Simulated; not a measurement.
Molecular dynamics on a 2×2×1 supercell (16 atoms) of CdS (P6_3mc), relaxed with r2SCAN. Forces come from r2SCAN: a Nosé-Hoover thermostat at fixed volume, 800 K, steps of 2 fs. Spin polarisation is off, nuclei are classical, and the run is far too short for thermal averages.

```yaml
crystal:
  lattice:
    - [8.3292424744, 1.0e-10, 0.0]
    - [-4.1646212373, 7.2133355771, 0.0]
    - [0.0, 0.0, 6.7659754123]
  atoms:
    - { symbol: Cd, position: [0.1666666667, 0.3333333333, -0.0009650885] }
    - { symbol: Cd, position: [0.3333333333, 0.1666666667, 0.4990349115] }
    - { symbol: S, position: [0.1666666667, 0.3333333333, 0.3759650885] }
    - { symbol: S, position: [0.3333333333, 0.1666666667, 0.8759650885] }
    - { symbol: Cd, position: [0.1666666667, 0.8333333333, -0.0009650885] }
    - { symbol: Cd, position: [0.3333333333, 0.6666666667, 0.4990349115] }
    - { symbol: S, position: [0.1666666667, 0.8333333333, 0.3759650885] }
    - { symbol: S, position: [0.3333333333, 0.6666666667, 0.8759650885] }
    - { symbol: Cd, position: [0.6666666667, 0.3333333333, -0.0009650885] }
    - { symbol: Cd, position: [0.8333333333, 0.1666666667, 0.4990349115] }
    - { symbol: S, position: [0.6666666667, 0.3333333333, 0.3759650885] }
    - { symbol: S, position: [0.8333333333, 0.1666666667, 0.8759650885] }
    - { symbol: Cd, position: [0.6666666667, 0.8333333333, -0.0009650885] }
    - { symbol: Cd, position: [0.8333333333, 0.6666666667, 0.4990349115] }
    - { symbol: S, position: [0.6666666667, 0.8333333333, 0.3759650885] }
    - { symbol: S, position: [0.8333333333, 0.6666666667, 0.8759650885] }
kpoints:
  mp_grid: { grid: [3, 3, 2] }
hamiltonian:
  xc: r2scan
scf:
  occupations: { method: fermi_dirac, width: 0.069 }
md:
  ensemble: nvt_nose_hoover
  temperature: 800
  timestep: 2.0
  n_steps: 40
  initial_velocities: maxwell_boltzmann
  seed: 9004
```

Run as `dft run input.yaml --threads 4 --pin off --max-ram 3686MiB --backend cpu --events-out ev --progress --plain --runs-dir out`. It ended after 7.6 min on 4 threads of Arm Neoverse V1, on a shared host, load about 0.8 per core; peak host memory 2.4 GiB.

```tsv
step	t (fs)	T (K)	free energy F from step 0 (meV/atom)	kinetic energy (meV/atom)	largest force (eV/Å)
0	0	800	0.0	96.9	0.00
1	2	797	0.4	96.5	0.13
2	4	786	1.6	95.3	0.27
3	6	770	3.7	93.3	0.41
4	8	747	6.4	90.6	0.54
5	10	720	9.7	87.2	0.67
6	12	688	13.6	83.4	0.80
7	14	654	17.8	79.2	0.92
8	16	617	22.3	74.8	1.03
9	18	580	26.9	70.3	1.13
10	20	543	31.4	65.8	1.22
11	22	509	35.7	61.6	1.29
12	24	477	39.6	57.8	1.34
13	26	449	43.1	54.4	1.38
14	28	426	46.0	51.6	1.41
15	30	407	48.4	49.4	1.45
16	32	394	50.1	47.7	1.49
17	34	386	51.3	46.7	1.51
18	36	382	51.9	46.3	1.51
19	38	382	52.0	46.3	1.51
```

The temperature starts at 800 K, is lowest at step 18 (382 K, 36 fs) and ends at 382 K. The thermostat hasn't had time to restore it. The atoms start on their lattice sites with kinetic energy alone, so much of it first passes into potential energy. By the last step the atoms have moved 0.14 Å in the root mean square, the drift of the whole cell taken out, 0.25 Å at most. The job's limit cut the run after 19 of 40 steps.

Positions (Å) and forces (eV/Å) at step 19:
```
Cd   0.059   2.463  -0.113    -0.609  -0.450   0.325
Cd   2.210   1.399   3.318    -1.149  -0.861   0.467
S    0.029   2.473   2.483    -0.297  -0.507   0.260
S    2.003   1.112   5.952     0.246  -0.022  -0.679
Cd  -2.072   5.967   0.167    -0.224  -0.308  -1.168
Cd   0.124   4.842   3.359    -0.803  -0.251   0.198
S   -2.092   5.976   2.552     0.427   0.460   0.973
S    0.021   4.797   5.919    -0.277   0.399  -0.120
Cd   4.050   2.317  -0.026     0.153   0.625  -0.697
Cd   6.159   1.133   3.475     0.636   0.336  -0.178
S    4.210   2.366   2.440     0.627   0.362   0.287
S    6.118   1.055   5.966     0.470   1.011  -0.066
Cd   2.040   6.003   0.135     0.298  -0.568  -0.665
Cd   4.117   4.792   3.208     0.904  -0.365   0.811
S    2.147   5.980   2.583    -0.493   0.699  -0.118
S    4.126   4.868   5.831     0.090  -0.563   0.369
```
